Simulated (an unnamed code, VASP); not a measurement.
# Two plane-wave programs on TiCo

```
Ti Co
1.0
     3.04830    0.00000    0.00000
     0.00000    3.04830    0.00000
     0.00000    0.00000    3.04830
Ti Co
1 1
Direct
  0.50000 0.50000 0.50000
  0.00000 0.00000 0.00000
```

Alike in both runs: task relaxation of cell and atoms; functional PBE; k mesh 6 × 6 × 6; occupations gaussian, width 0.1 eV; collinear spin.

|  | VASP | unnamed code |
| --- | --- | --- |
| version | VASP 6.6.1 | unnamed code |
| potentials or method | VASP PAW PBE potentials, release 64 (Ti_sv, Co) | scalar-relativistic, plane waves, PAW |
| plane-wave cutoff (eV) | 600 | 420 |
| valence electrons in the cell | 21 | 29 |

The unnamed code gave:

| Quantity | Value |
| --- | --- |
| gap on the k mesh at the Fermi level, each at its own relaxed structure (eV) | none |
| net moment per atom (μB) | 0.19 |
| size of the moment on the site where the two differ most (μB) | 0.52 |
| relaxed volume (Å³/atom) | 13.14 |
| relaxed cell length with the largest relative difference (Å) | 2.973 |
| energy change over the relaxation (meV/atom) | -30 |

Task: Which values does VASP return?

Result: gap on the k mesh at the Fermi level, each at its own relaxed structure (eV): none; net moment per atom (μB): 0.18; size of the moment on the site where the two differ most (μB): 0.49; relaxed volume (Å³/atom): 13.12; relaxed cell length with the largest relative difference (Å): 2.972; energy change over the relaxation (meV/atom): -35.

Site moments also hang on the region over which each program counts them. A gap of «none» marks a metal or a gap that the smearing closes. The two sets of potentials don't hold the same shells in valence.
